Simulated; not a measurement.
**CaB2H8: a ladder of calculations**

Cell of run 1: a Materials Project structure (computed, not necessarily an observed phase), taken as it stands.

```yaml
crystal:
  lattice:
    - [3.73867, -4.44063, 0.00000]
    - [3.73867, 4.44063, 0.00000]
    - [-3.70993, 0.00000, 6.80907]
  atoms:
    - { symbol: Ca, position: [0.35816, 0.64184, 0.25000] }
    - { symbol: Ca, position: [0.64184, 0.35816, 0.75000] }
    - { symbol: B, position: [0.17236, 0.44418, 0.83103] }
    - { symbol: B, position: [0.55582, 0.82764, 0.66897] }
    - { symbol: B, position: [0.82764, 0.55582, 0.16897] }
    - { symbol: B, position: [0.44418, 0.17236, 0.33103] }
    - { symbol: H, position: [0.22482, 0.28648, 0.71503] }
    - { symbol: H, position: [0.71352, 0.77518, 0.78497] }
    - { symbol: H, position: [0.77518, 0.71352, 0.28497] }
    - { symbol: H, position: [0.28648, 0.22482, 0.21503] }
    - { symbol: H, position: [0.08513, 0.33399, 0.92072] }
    - { symbol: H, position: [0.66601, 0.91487, 0.57928] }
    - { symbol: H, position: [0.91487, 0.66601, 0.07928] }
    - { symbol: H, position: [0.33399, 0.08513, 0.42072] }
    - { symbol: H, position: [0.37221, 0.64370, 0.55670] }
    - { symbol: H, position: [0.35630, 0.62779, 0.94330] }
    - { symbol: H, position: [0.62779, 0.35630, 0.44330] }
    - { symbol: H, position: [0.64370, 0.37221, 0.05670] }
    - { symbol: H, position: [0.01959, 0.52683, 0.73875] }
    - { symbol: H, position: [0.47317, 0.98041, 0.76125] }
    - { symbol: H, position: [0.98041, 0.47317, 0.26125] }
    - { symbol: H, position: [0.52683, 0.01959, 0.23875] }
```

Atom numbers follow the list; atoms alike are taken as one site, whose name carries the number of the first.

Relaxed positions (PBE, cell held):

```
CELL_PARAMETERS angstrom
3.73867 -4.44063 0.00000
3.73867 4.44063 0.00000
-3.70993 0.00000 6.80907
ATOMIC_POSITIONS crystal
Ca 0.37443 0.62557 0.25000
Ca 0.62557 0.37443 0.75000
B 0.15941 0.40975 0.81876
B 0.59025 0.84059 0.68124
B 0.84059 0.59025 0.18124
B 0.40975 0.15941 0.31876
H 0.20916 0.23680 0.71326
H 0.76320 0.79084 0.78674
H 0.79084 0.76320 0.28674
H 0.23680 0.20916 0.21326
H 0.07574 0.32295 0.92097
H 0.67705 0.92426 0.57903
H 0.92426 0.67705 0.07903
H 0.32295 0.07574 0.42097
H 0.40239 0.65527 0.57902
H 0.34473 0.59761 0.92098
H 0.59761 0.34473 0.42098
H 0.65527 0.40239 0.07902
H 0.00518 0.47864 0.71364
H 0.52136 0.99482 0.78636
H 0.99482 0.52136 0.28636
H 0.47864 0.00518 0.21364
```

All runs are DFT with the program (plane waves and PAW, scalar-relativistic unless spin–orbit coupling is named, Γ-centred meshes, Fermi–Dirac smearing where given) in this cell.

Run 1: PBE, atoms as given; 420 eV, 5×5×4 k-points, smearing 0.02 eV.
Run 2: PBE, atoms relaxed; 420 eV, 5×5×4 k-points, smearing 0.02 eV.
Run 3: r2SCAN, at the relaxed atoms; 500 eV, 5×5×4 k-points, smearing 0.02 eV.
Run 4: LDA, at the relaxed atoms; 420 eV, 5×5×4 k-points, smearing 0.02 eV.
Run 5: PBE, at the relaxed atoms; 300 eV, 5×5×4 k-points, smearing 0.02 eV; this cutoff lies below the one recommended for these PAW files.

```
run   Ca V_zz (η)  H7 V_zz (η)  H11 V_zz (η)
  1   1.28 (0.38)  1.86 (0.13)   1.62 (0.14)
  2             ?            ?             ?
  3  -1.05 (0.02)  1.80 (0.15)   1.67 (0.14)
  4  -0.93 (0.14)  1.80 (0.14)   1.68 (0.13)
  5  -1.01 (0.02)  1.85 (0.15)   1.73 (0.13)
```

V_zz in 10²¹ V/m²; 3 of the 6 sets of like atoms are followed.

(1) Estimate the row of run 2.

Results:

(1) Ca: -1.00 (0.05); H7: 1.80 (0.15); H11: 1.67 (0.13). It lies nearest to run 3, from whose tensors on these sites it differs by 0.04 at most (largest principal value of the difference, on Ca). Taken one at a time, the positions of the atoms (as given or relaxed) move the tensors on these sites by up to 0.96 (largest principal value of the change, on Ca), the functional (between the two that differ most) by 0.12 (Ca), the cutoff by 0.06 (H11). On some sites the largest principal value moves to another axis from run to run, and the sign of V_zz can flip with it.

The lattice is static: at room temperature BH₄ may turn and average the couplings of its hydrogen.

Time and hardware: 5 timed runs behind this (inputs of 22 atoms) needed 11 to 83 s of wall time each (median 19 s), on one thread of Intel Xeon Platinum 8488C (Sapphire Rapids). Launch command: `dft run input.yaml --threads 1 --pin off --max-ram 2560MiB --backend cpu --events-out ev --progress --plain --runs-dir out`. The hosts were shared, and the program was a development build.
